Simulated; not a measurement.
Write the native input for the program that does the following.

```yaml
Task: band structure
Functional: r2SCAN
Potentials_or_basis: built-in PAW
Cutoff: "500 eV (not typed: the program's choice for these potentials)"
k_mesh: 9 × 4 × 4
Occupations: fermi-dirac, width 0.05 eV
Spin: collinear spin, ferromagnetic start
Starting_moments: "[2.0, 2.0, 2.0, 2.0, 0.0, 0.0, 0.0, 0.0, 0.0, 0.0, 0.0, 0.0] μB"
Path: "[[\"X\", \"G\", \"Y\"], [\"L\", \"G\", \"Z\"], [\"N\", \"G\", \"M\"], [\"R\", \"G\"]]"
Points_for_each_segment_of_the_path: 10
```

The system is VO2.

```
V O
1.0
     2.93298    0.00000    0.00000
     1.13605    7.27144    0.00000
     1.28528   -0.00142    7.30289
V O
4 8
Direct
  0.33290 0.81887 0.48142
  0.82639 0.51852 0.81947
  0.17361 0.48148 0.18053
  0.66710 0.18113 0.51858
  0.21481 0.63417 0.94617
  0.82400 0.94611 0.36633
  0.78519 0.36583 0.05383
  0.17600 0.05389 0.63367
  0.13002 0.29622 0.38050
  0.51860 0.62102 0.29371
  0.48140 0.37898 0.70629
  0.86998 0.70378 0.61950
```

The cell comes from a database or a generator and needn't be the stable form of this composition.

The input as run:

input.yaml

```yaml
crystal:
  lattice:
    - [2.9329758316, 0.0, 0.0]
    - [1.1360450753, 7.2714389683, 0.0]
    - [1.2852847773, -0.0014234636, 7.3028941829]
  atoms:
    - { symbol: V, position: [0.332901, 0.818868, 0.481425], spin: 2.0 }
    - { symbol: V, position: [0.826388, 0.518521, 0.819471], spin: 2.0 }
    - { symbol: V, position: [0.173612, 0.481479, 0.180529], spin: 2.0 }
    - { symbol: V, position: [0.667099, 0.181132, 0.518575], spin: 2.0 }
    - { symbol: O, position: [0.214812, 0.63417, 0.94617] }
    - { symbol: O, position: [0.824, 0.946111, 0.366333] }
    - { symbol: O, position: [0.785188, 0.36583, 0.05383] }
    - { symbol: O, position: [0.176, 0.053889, 0.633667] }
    - { symbol: O, position: [0.130016, 0.296224, 0.380501] }
    - { symbol: O, position: [0.518604, 0.621017, 0.293706] }
    - { symbol: O, position: [0.481396, 0.378983, 0.706294] }
    - { symbol: O, position: [0.869984, 0.703776, 0.619499] }
hamiltonian:
  xc: r2scan
  pseudopotentials: { kind: paw }
magnetization:
  spin_polarized: true
kpoints:
  mp_grid: { grid: [9, 4, 4] }
  band_path:
    path:
      - [[0.0, -0.5, 0.0], [0.0, 0.0, 0.0], [0.0, 0.0, 0.5]]
      - [[0.0, -0.5, 0.5], [0.0, 0.0, 0.0], [-0.5, 0.0, -0.5]]
      - [[-0.5, -0.5, -0.5], [0.0, 0.0, 0.0], [-0.5, 0.0, 0.0]]
      - [[-0.5, -0.5, 0.0], [0.0, 0.0, 0.0]]
    npoints: 10
scf:
  occupations: { method: fermi_dirac, width: 0.05 }
  n_extra_bands: 30
output:
  forces: true
  stress: true
  eigenvalues: true
  fatbands: false
```

Potentials or basis: built-in PAW.

Command:

```sh
$ dft run input.yaml --threads 4 --pin off --max-ram 11264MiB --backend cpu --events-out ev --progress --plain --runs-dir out
```

Results of the run:

| Quantity | Value |
| --- | --- |
| Pressure | -10.6 GPa |
| Largest force | 0.895 eV/Å |
| Band gap on the k mesh | none (metal or under the smearing width) |
| Net moment | 4.00 μB per cell |
| Absolute moment | 5.21 μB per cell |
| Site moments | V +0.86; O -0.04, -0.09 μB |

Caveat: the magnetic or orbital state may not be the lowest; semilocal functionals often make such compounds metallic where correlation or magnetic order opens a gap, which also shifts bond lengths; the PAW data sets come from PBE, with cores solved anew for the run's functional, which leaves a small shift of forces and pressure.

Wall time 4.4 min on 4 threads of Intel(R) Xeon(R) Processor @ 2.50GHz (Skylake/Cascade Lake), with other jobs on the host, peak memory 2.1 GiB.
